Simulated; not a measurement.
## MnRh: equation of state with PBE

The system is MnRh.

```
Rh Mn
1.0
     2.77893    0.00000    0.00000
     0.00000    2.77893    0.00000
     0.00000    0.00000    3.56000
Rh Mn
1 1
Direct
  0.50000 0.50000 0.50000
  0.00000 0.00000 0.00000
```

```json
{
 "Program": "unnamed code",
 "Task": "equation of state",
 "Functional": "PBE",
 "Potentials or basis": "all-electron LAPW, scalar-relativistic",
 "Basis error allowed": "0.0005 eV/atom",
 "k mesh": "10 × 10 × 8",
 "Occupations": "fermi-dirac, width 0.05 eV",
 "Spin": "collinear spin, ferromagnetic start",
 "Starting moments": "[0.6, 4.0] μB"
}
```

The equilibrium volume is 13.75 Å³/atom. The bulk modulus at fixed shape and positions is 152 GPa. The pressure derivative of the bulk modulus is 5.5 (rough: it moves with the points fitted).

Energy against volume, from the lowest point:
```csv
volume (Å³/atom),energy (meV/atom)
12.921,27.06
13.196,11.65
13.471,2.84
13.746,0.00
14.021,2.52
14.296,9.66
14.571,20.63
```

All runs of the series together: 6.3 min on 2 threads of Intel(R) Xeon(R) Platinum 8488C (Sapphire Rapids) (shared host).

Caveat: the cell was scaled at fixed shape and fractional positions, which overstates the stiffness of a crystal with free parameters, most of all of layers and chains.
